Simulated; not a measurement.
FeAgO2, settings compared

The command:

```bash
dft run input.yaml --threads 1 --pin off --max-ram 2560MiB --backend cpu --events-out ev --progress --plain --runs-dir out
```

input.yaml:

```yaml
crystal:
  lattice:
    - [0.0, 1.73340486, 12.24349192]
    - [-1.5011771, -0.86671231, 12.24349192]
    - [1.5011771, -0.86671231, 12.24349192]
  atoms:
    - { symbol: Ag, position: [0.0, 0.0, 0.0] }
    - { symbol: Ag, position: [0.5, 0.5, 0.5] }
    - { symbol: O, position: [0.0556, 0.0556, 0.0556] }
    - { symbol: O, position: [0.5556, 0.5556, 0.5556] }
    - { symbol: O, position: [0.4444, 0.4444, 0.4444] }
    - { symbol: O, position: [0.9444, 0.9444, 0.9444] }
    - { symbol: Fe, position: [0.25, 0.25, 0.25], spin: 1.0 }
    - { symbol: Fe, position: [0.75, 0.75, 0.75], spin: 1.0 }
kpoints:
  mp_grid: { grid: [7, 7, 7], shift: [0, 0, 0] }
magnetization:
  spin_polarized: true
scf:
  occupations: { method: fermi_dirac }
hamiltonian:
  pseudopotentials: { kind: paw }
  xc: pbe
basis:
  ecutwfc: 420
output:
  forces: true
  stress: true
  eigenvalues: true
  write_density: true
  write_potential: true
  elf: true
  volumetric_format: npy
relax:
  max_steps: 40
  cell: {}
```

Origin of the cell: a database entry, scaled a little.

The smearing width isn't typed, so it takes its default of 0.1 eV.

Output of this run (shortened):

```
SCF iter   1: F=—  HF=-26407.282454 eV  Δρ=6.47e-2  dr2=8.25e0  dr2_m=2.64e-1  M=2.240 μB ∫|m|=2.316 μB  defer=4
SCF iter   2: F=—  HF=-26407.575469 eV  Δρ=3.74e-2  dr2=2.32e0  dr2_m=1.34e-1  M=2.249 μB ∫|m|=2.338 μB  defer=22
SCF iter   3: F=—  HF=-26407.950464 eV  Δρ=1.59e-2  dr2=5.40e-1  dr2_m=1.78e-2  M=2.232 μB ∫|m|=2.349 μB  defer=18
SCF iter   4: F=—  HF=-26408.071995 eV  Δρ=4.87e-3  dr2=1.34e-1  dr2_m=4.09e-4  M=2.216 μB ∫|m|=2.356 μB  defer=18
SCF iter   5: F=—  HF=-26408.057616 eV  Δρ=3.10e-3  dr2=4.11e-2  dr2_m=3.64e-3  M=2.175 μB ∫|m|=2.310 μB  defer=18
[… 6 lines left out …]
SCF iter  12: F=—  HF=-26408.057162 eV  Δρ=7.04e-5  dr2=5.05e-6  dr2_m=7.03e-7  M=2.146 μB ∫|m|=2.275 μB  defer=36
SCF iter  13: F=—  HF=-26408.057163 eV  Δρ=2.20e-5  dr2=9.31e-7  dr2_m=7.51e-8  M=2.147 μB ∫|m|=2.275 μB  defer=36
SCF iter  14: F=—  HF=-26408.057163 eV  Δρ=1.21e-5  dr2=5.04e-7  dr2_m=1.47e-9  M=2.147 μB ∫|m|=2.275 μB  defer=36
SCF iter  15: F=—  HF=-26408.057163 eV  Δρ=2.65e-6  dr2=1.60e-8  dr2_m=1.82e-9  M=2.147 μB ∫|m|=2.276 μB  defer=36
SCF iter  16: F=-26408.057163 eV  HF=-26408.057163 eV  Δρ=1.32e-6  dr2=9.52e-10  dr2_m=3.47e-10  M=2.147 μB ∫|m|=2.276 μB
relax step   1: F+E_penalty+E_count = -26408.057163 eV  Δ(F+E_penalty+E_count) = +0.000e0 eV  max|allowed force component| = 1.659e0 eV/Å  Δτ_max = 0.0000 Å  P = -7.437 GPa  Ω = 95.578 Å³  (1 […]
relax step   2: F+E_penalty+E_count = -26408.440935 eV  Δ(F+E_penalty+E_count) = -3.838e-1 eV  max|allowed force component| = 1.079e0 eV/Å  Δτ_max = 0.0149 Å  P = -3.544 GPa  Ω = 92.305 Å³  e […]
relax step   3: F+E_penalty+E_count = -26408.650782 eV  Δ(F+E_penalty+E_count) = -2.098e-1 eV  max|allowed force component| = 3.585e-2 eV/Å  Δτ_max = 0.0443 Å  P = +1.720 GPa  Ω = 89.991 Å³ […]
relax step   4: F+E_penalty+E_count = -26408.650473 eV  Δ(F+E_penalty+E_count) = +3.093e-4 eV  max|allowed force component| = 3.431e-2 eV/Å  Δτ_max = 0.0093 Å  P = -1.107 GPa  Ω = 91.700 Å³ […]
relax step   5: F+E_penalty+E_count = -26408.654931 eV  Δ(F+E_penalty+E_count) = -4.459e-3 eV  max|allowed force component| = 3.286e-3 eV/Å  Δτ_max = 0.0013 Å  P = -0.021 GPa  Ω = 91.084 Å³ […]
relax step   6: F+E_penalty+E_count = -26408.650606 eV  Δ(F+E_penalty+E_count) = +4.325e-3 eV  max|allowed force component| = 1.591e-3 eV/Å  Δτ_max = 0.0000 Å  P = -0.099 GPa  Ω = 91.084 Å³  stress off target by 2.79e-1 GPa […]
relax step   7: F+E_penalty+E_count = -26408.651231 eV  Δ(F+E_penalty+E_count) = -6.246e-4 eV  max|allowed force component| = 3.288e-3 eV/Å  Δτ_max = 0.0002 Å  P = +0.037 GPa  Ω = 91.022 Å³ […]
relax step   8: F+E_penalty+E_count = -26408.651193 eV  Δ(F+E_penalty+E_count) = +3.833e-5 eV  max|allowed force component| = 3.975e-5 eV/Å  Δτ_max = 0.0000 Å  P = -0.000 GPa  Ω = 91.042 Å³ […]
relax step   9: F+E_penalty+E_count = -26408.651000 eV  Δ(F+E_penalty+E_count) = +1.930e-4 eV  max|allowed force component| = 1.015e-6 eV/Å  Δτ_max = 0.0000 Å  P = -0.003 GPa  Ω = 91.042 Å³  stress off target by 1.77e-2 GPa […]
SCF 9 converged in 7 iterations: F = -26408.651000 eV  dr2 = 7.73e-11
basis re-selected at this cell: Δ(F+E_penalty+E_count) = +1.930e-4 eV, ΔP = -0.003 GPa vs the last step (what re-selecting the basis moved, of the pressure what is left beyond the Pulay corre […]
an SCF from antiferromagnetic starting moments (0.00, 0.00, 0.00, 0.00, 0.00, 0.00, -1.09, 1.09 Bohr magnetons, atom by atom) was not made, so that it is not known whether that order lies low […]
SCF converged after 7 iterations
Magnetization: 2.1615 μB (48.0808 up, 45.9192 down)
Absolute magnetization: 2.3731 μB (∫|ρ↑−ρ↓|, with the PAW one-centre terms)
Spin contamination: 0.0657 ħ² per cell (⟨S²⟩ above its minimum at these occupations)
Per-site moments (μB) at R_I (Å): [(-0.012666, 0.910276), (-0.012666, 0.910276), (0.008313, 0.796275), (0.008313, 0.796275), (0.008313, 0.796275), (0.008313, 0.796275), (1.001472, 0.796275), (1.001472, 0.796275)]
Free energy (F): -26408.651000 eV
Harris-Foulkes:  -26408.651000 eV  (|F-HF|=6.91e-11)
Internal energy: -26408.444266 eV  (E = F + TS)
E sigma→0 (E₀):  -26408.547633 eV
Entropy (-TS):   -0.206733 eV (-25.842 meV/atom)
Fermi energy:    13.552977 eV
--- Per-component energies (eV) ---
  E_band       = -1132.207226
  E_kinetic    = 2446.754716
  E_local      = -11310.810061  (includes V_loc(G=0)·N_el)
  E_nonlocal   = 790.112906
  E_hartree    = 4819.242194
  E_xc         = -896.502372
  E_vxc        = -1144.701860  (∫ρ·V_xc dr)
  E_paw        = -11162.662758  (= ΣΔE_a)
  E_vpaw       = -1552.060533  (= ΣTr[D̂ρ^β])
  E_aug_tail   = 0.012606  (compensation charges beyond the density's cutoff)
  E_ewald      = -11094.591497
  E_smearing   = -0.206733  (= −TS)
  Σ components = -26408.651000   (vs F -26408.651000, Δ=0.00e0)
--- Forces (eV/Å), atoms counted from 1 ---
  atom   1  Ag     0.000000     0.000000     0.000000
  atom   2  Ag    -0.000000    -0.000000     0.000000
  atom   3  O     -0.000000    -0.000000     0.000001
  atom   4  O     -0.000000    -0.000000     0.000001
  atom   5  O     -0.000000     0.000000    -0.000001
  atom   6  O     -0.000000     0.000000    -0.000001
  atom   7  Fe     0.000000    -0.000000    -0.000000
  atom   8  Fe    -0.000000    -0.000000    -0.000000
  max |Σ_I F_I| component: 2.54e-17 eV/Å
--- Stress (GPa, compression-positive) ---
       -0.013596       0.000000       0.000000
        0.000000      -0.013596      -0.000000
       -0.000000      -0.000000       0.017714
  P = ⅓ Tr σ = -0.0032 GPa (-0.032 kbar)
--- Relaxed structure (7 steps of the walk, 7 accepted, 2 SCFs on fresh bases) ---
  F+E_penalty+E_count = -26408.651000 eV   max|allowed force component| = 1.015e-6 eV/Å   (the final SCF, on the basis selected at the relaxed cell)
  cell:  # Å, volume = 91.0416 Å³
    - [0.0, 1.654110, 12.807296]
    - [-1.432504, -0.827060, 12.807295]
    - [1.432504, -0.827060, 12.807295]
  atoms:
    - { symbol: Ag, position: [0.0, 0.0, 0.0] }
    - { symbol: Ag, position: [0.500000, 0.500000, 0.500000] }
    - { symbol: O, position: [0.057434, 0.057434, 0.057434] }
    - { symbol: O, position: [0.557434, 0.557434, 0.557434] }
    - { symbol: O, position: [0.442566, 0.442566, 0.442566] }
    - { symbol: O, position: [0.942566, 0.942566, 0.942566] }
    - { symbol: Fe, position: [0.250000, 0.250000, 0.250000] }
    - { symbol: Fe, position: [0.75, 0.75, 0.75] }
```

The same input was run again with these changes:

1. `scf.convergence.dr2_threshold` default → 0.0001
2. `scf.initial_density.chi_scale` default → 0.0; `scf.algorithm` default → direct_min; `scf.occupations.method` fermi_dirac → tetrahedron_uncorrected
3. `scf.eigensolver.kind` default → davidson; `scf.occupations.method` fermi_dirac → tetrahedron_uncorrected
4. `scf.mixing.algorithm` default → broyden; `scf.mixing.beta` default → 0.2; `scf.mixing.ndim` default → 4; `crystal.symmetry` default → { detect: false }; `scf.convergence.dr2_threshold` default → 1.0e-05

| run | end | SCF iterations | volume (Å³/atom) | max force component (eV/Å) | gap on mesh (eV) | moment (μB) | ΔE(σ→0) (meV/atom) |
| --- | --- | --- | --- | --- | --- | --- | --- |
| base | converged | 93 | 11.38 | 0.000 | none | 2.16 | 0 |
| 1 | converged | 56 | 11.38 | 0.002 | none | 2.16 | 0.00 |
| 2 | input refused | 0 | – | – | – | – | – |
| 3 | converged | 104 | 11.34 | 0.000 | none | 2.02 | 3.97 |
| 4 | cut by time | 44 | – | – | – | – | – |

Energies are compared only where functional, datasets, charge and starting cell are the same.

Caveats of the base run: one start, so the magnetic state may not be the lowest; the k mesh is coarse if the cell is a metal; the relaxation held the start's symmetry, so the end may be a saddle point.

Run 1: the SCF threshold is loose for forces; the printed levels are not confirmed.
Run 3: forces and stress under tetrahedra may miss the slope of the energy.

The base run took 7 min on 1 thread of Arm Neoverse V1 (shared host), peak memory 0.66 GiB, from the program's own first density.
